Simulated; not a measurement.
Debugging a convergence test of the k-point mesh of HfC, space group P6_3/mmc (unnamed code through its Python package).

The script, `kconv_hfc.py`:
```python
import dft as az
import pandas as pd


def main() -> None:
    system = (
        az.Lattice.from_parameters(3.342866, 3.342866, 5.202714, alpha=90, beta=90, gamma=120)
        .space_group(194)
        .atom("Hf", [2 / 3, 1 / 3, 0.75])
        .atom("C", [0.0, 0.0, 0.0])
    )

    calc = (
        system.calculation()
        .occupations("fermi_dirac", width=0.1)
        .basis(19 * az.Ha)
        .functional("pbesol")
        .scf(extra_bands=-2)
        .forces()
        .stress()
    )

    rows = []
    for value in [(3, 3, 2), (4, 4, 2), (5, 5, 3), (6, 6, 4), (8, 8, 5), (10, 10, 6)]:
        data = calc.kpoints(mesh=value).run().report
        rows.append((value, data["free_energy_ev"] / len(data["lattice"]["sites"]), data["n_iterations"], sum(data["stress_gpa"][i][i] for i in range(3)) / 3, max(abs(f) for row in data["forces_ev_ang"] for f in row), data["n_kpoints"]))

    table = pd.DataFrame(rows, columns=["mesh", "F/atom (eV)", "iterations", "P (GPa)", "max component (eV/A)", "k-points"])
    print(table.round(5).to_string(index=False))

    for row in rows[:-1]:
        shift = 1000 * (row[1] - rows[-1][1])
        print(f"{row[0]}: {shift:+.2f} meV/atom" + ("  (within 1 meV)" if abs(shift) < 1 else ""))


if __name__ == "__main__":
    main()
```

`python kconv_hfc.py` gives:
```text
Traceback (most recent call last):
  File "kconv_hfc.py", line 37, in <module>
    main()
    ~~~~^^
  File "kconv_hfc.py", line 25, in main
    data = calc.kpoints(mesh=value).run().report
           ~~~~~~~~~~~~~~~~~~~~~~~~~~~~^^
  ...
dft.RefusalError: YAML parse error: error: line 21 column 18: invalid u64
  --> <input>:21:18
   |
19 |   xc: pbesol
20 | scf:
21 |   n_extra_bands: -2
   |                  ^ invalid u64
22 |   occupations:
23 |     method: fermi_dirac
   |
```
(Library frames cut from the traceback.)

What is wrong, and how is it mended?

The fault: a negative count of extra bands. The change:

```diff
--- before
+++ after
@@ -17,3 +17,2 @@
         .functional("pbesol")
-        .scf(extra_bands=-2)
         .forces()
```

The mended script runs so:

Output of `python kconv_hfc.py`:
```text
       mesh  F/atom (eV)  iterations  P (GPa)  max component (eV/A)  k-points
  (3, 3, 2)  -7923.16599           7 -7.31971                   0.0         6
  (4, 4, 2)  -7923.22089           8 -8.15342                   0.0         8
  (5, 5, 3)  -7923.17118           8 -7.44442                   0.0        10
  (6, 6, 4)  -7923.16146           7 -7.36957                   0.0        21
  (8, 8, 5)  -7923.15668           7 -7.37070                   0.0        30
(10, 10, 6)  -7923.15883           8 -7.41541                   0.0        56
(3, 3, 2): -7.15 meV/atom
(4, 4, 2): -62.06 meV/atom
(5, 5, 3): -12.35 meV/atom
(6, 6, 4): -2.62 meV/atom
(8, 8, 5): +2.15 meV/atom
```

Reading the output:
- Forces vanish by symmetry here and test nothing.
- Pressure is positive in compression.
- Spin-orbit coupling, which matters for elements this heavy, is left out.
- At these settings the cell as given stands under about -7 GPa, so it isn't at this functional's equilibrium volume.
- The structure comes from a database of computed cells and needn't be a stable or known phase.
- Shifts are counted from the finest mesh, which is itself no proven limit.
- Finished in 27 s on 1 thread of Intel(R) Xeon(R) Platinum 8259CL CPU @ 2.50GHz (Skylake/Cascade Lake) (shared host), peak memory 0.54 GiB.
